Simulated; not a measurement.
Input

```yaml
crystal:
  lattice:
    - [-1.9355812883, 1.9389681878, 1.578010587]
    - [1.9389681878, -1.9355812883, 1.578010587]
    - [1.9358877985, 1.9358877985, -1.5739050958]
  atoms:
    - { symbol: Pa, position: [0.0, 0.0, 0.0] }
hamiltonian:
  xc: pbe
  pseudopotentials:
    kind: paw
    paw:
      Pa: "pseudopotentials/Pa.paw"
basis:
  ecutwfc: 420
  fft_grid_basis: typed
kpoints:
  mp_grid: { grid: [21, 21, 19], shift: [0, 0, 0] }
magnetization:
  spin_polarized: false
scf:
  occupations: { method: fermi_dirac, width: 0.1 }
```

and its output:

```
band count auto-derived: 16 (N_el = 13.0; filled up to band 7; 11 by the electrons, moments and atoms)
Engine: dft, x86_64-unknown-linux-gnu
Pseudopotentials: kind: paw
Pseudopotential: Pa, paw, valence charge 13, recommended cutoff 420 eV (normal) 
Functional definition: PBE
  parameter kappa = 0.804
  parameter beta = 0.06672455060314922
  exchange = pbe_x(kappa = kappa, mu = beta*pi^2/3)
  correlation = pbe_c(beta = beta)
Crystal: 1 atoms, lattice volume = 23.693 Å³
Basis set: ecut = 420 eV, 449 PW (Γ)
Bands: 16, of which v1, the nominal top of the filled ones, is band 7 counted from 1 (6 counted from 0)
Symmetry: 4 space group operations
Space group: C2/m (ITA 12), of the structure as read, at distance tolerance 2.9e-5 Å
k-points: 2200 of 8379
Non-local potential: Pa, projectors of the file, l = 0: 3, l = 1: 2, l = 2: 2, l = 3: 3
PAW form: soft (Blöchl's): semilocal exchange-correlation on the pseudo side does not see the compensation charge
PAW one-centre angular grid: Pa, 590 points (default); XC on 64 Gauss nodes
Initial density: superposition of atomic densities (neutral atoms: chi_scale 0, normalization atom), corrected by the library's trained network
Initial wavefunctions: pseudopotential atomic-orbital guess
Functional: x = pbe(κ = 0.804, μ = 0.2195149727645171), c = pbe(β = 0.06672455060314922)
SCF iter   1: F=—  HF=-13647.831248 eV  |F-HF|=—  |Δ(HF+E_count)|=         —  Δρ=1.18e-2  dr2=1.41e-2  ethr=1.77e-3  ⟨swp⟩=5.7  Hψ=205800  notcnv=0
SCF iter   2: F=—  HF=-13647.834092 eV  |F-HF|=—  |Δ(HF+E_count)|=   2.84e-3  Δρ=7.18e-3  dr2=6.09e-3  ethr=1.08e-4  ⟨swp⟩=1.0  Hψ=52800  notcnv=0
SCF iter   3: F=—  HF=-13647.835093 eV  |F-HF|=—  |Δ(HF+E_count)|=   1.00e-3  Δρ=6.60e-4  dr2=1.16e-4  ethr=4.68e-5  ⟨swp⟩=2.0  Hψ=41555  notcnv=0
SCF iter   4: F=—  HF=-13647.835057 eV  |F-HF|=—  |Δ(HF+E_count)|=   3.57e-5  Δρ=2.16e-4  dr2=9.59e-6  ethr=8.93e-7  ⟨swp⟩=2.6  Hψ=47423  notcnv=0
SCF iter   5: F=—  HF=-13647.835054 eV  |F-HF|=—  |Δ(HF+E_count)|=   3.09e-6  Δρ=2.42e-5  dr2=1.09e-7  ethr=7.38e-8  ⟨swp⟩=2.1  Hψ=49049  notcnv=0
SCF iter   6: F=-13647.835054 eV  HF=-13647.835054 eV  |F-HF|=2.73e-11  |Δ(HF+E_count)|=   2.21e-8  Δρ=2.70e-6  dr2=9.01e-10  ethr=7.69e-10  ⟨swp⟩=2.0  Hψ=58895  notcnv=0
SCF 1 converged in 6 iterations: F = -13647.835054 eV  dr2 = 9.01e-10
SCF converged after 6 iterations
Free energy (F): -13647.835054 eV
Harris-Foulkes:  -13647.835054 eV  (|F-HF|=2.73e-11)
Internal energy: -13647.757789 eV  (E = F + TS)
E sigma→0 (E₀):  -13647.796421 eV
Entropy (-TS):   -0.077265 eV (-77.265 meV/atom)
Fermi energy:    21.193907 eV
--- Per-component energies (eV) ---
  E_band       = 77.105527
  E_kinetic    = 253.661423
  E_local      = -260.683819  (includes V_loc(G=0)·N_el)
  E_nonlocal   = 190.778931
  E_hartree    = 87.824034
  E_xc         = -237.153927
  E_vxc        = -181.318545  (∫ρ·V_xc dr)
  E_paw        = -12460.684673  (= ΣΔE_a)
  E_vpaw       = -100.980693  (= ΣTr[D̂ρ^β])
  E_aug_tail   = 0.000003  (compensation charges beyond the density's cutoff)
  E_ewald      = -1221.499762
  E_smearing   = -0.077265  (= −TS)
  E_closure    = 0.000000  (closes the sum)
  Σ components = -13647.835054   (vs F -13647.835054, Δ=0.00e0)
```

Run time: the run behind this took 4.7 s of wall time on 4 threads (processor not recorded). The program was a development build.
